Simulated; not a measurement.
A plane-wave DFT run (scalar-relativistic PAW potentials unless the input names others): input and command.

```yaml
crystal:
  lattice:
    - [0.0, -3.8300411169, 0.0]
    - [0.0, 0.0, -3.8300411169]
    - [11.4901233506, -0.7660082234, 0.0]
  atoms:
    - { symbol: V, position: [0.4500033333, 0.5, 0.2499833333] }
    - { symbol: V, position: [0.3833366667, 0.5, 0.5833166667] }
    - { symbol: V, position: [0.31667, 0.5, 0.91665] }
    - { symbol: V, position: [0.9833366667, 0.5, 0.0833166667] }
    - { symbol: V, position: [0.91667, 0.5, 0.41665] }
    - { symbol: V, position: [0.8500033333, 0.5, 0.7499833333] }
    - { symbol: V, position: [0.4833366667, 0.0, 0.0833166667] }
    - { symbol: V, position: [0.41667, 0.0, 0.41665] }
    - { symbol: V, position: [0.3500033333, 0.0, 0.7499833333] }
    - { symbol: Pt, position: [0.9500033333, 1.0, 0.2499833333] }
    - { symbol: Pt, position: [0.8833366667, 1.0, 0.5833166667] }
    - { symbol: Pt, position: [0.81667, 1.0, 0.91665] }
basis:
  ecutwfc: 420
kpoints:
  mp_grid: { grid: [12, 12, 4] }
hamiltonian:
  x: pbe
scf:
  occupations: { method: gaussian, width: 0.15 }
  max_iter: 100
output:
  forces: true
  eigenvalues: true
  stress: true
```

```bash
dft run input.yaml --threads 2 --pin off --max-ram 5120MiB --backend cpu --events-out ev --progress --plain --runs-dir out
```

What will the program do with this input?

The program refuses it, because of a misspelt key (the key hamiltonian.xc typed as x). With the key spelt rightly it is accepted.

Abridged log:
```
Error: YAML parse error: error: line 24 column 3: unknown field `x`, expected one of xc, dispersion, noncollinear_xc, pseudopotentials, hubbard, deformation_potential_offset, integrals
  --> <input>:24:3
   |
22 |   mp_grid: { grid: [12, 12, 4] }
23 | hamiltonian:
24 |   x: pbe
   |   ^ unknown field `x`, expected one of xc, dispersion, noncollinear_xc, pseudopotentials, hubbard, deformation_potential_offset, integrals
25 | scf:
26 |   occupations: { method: gaussian, width: 0.15 }
   |
```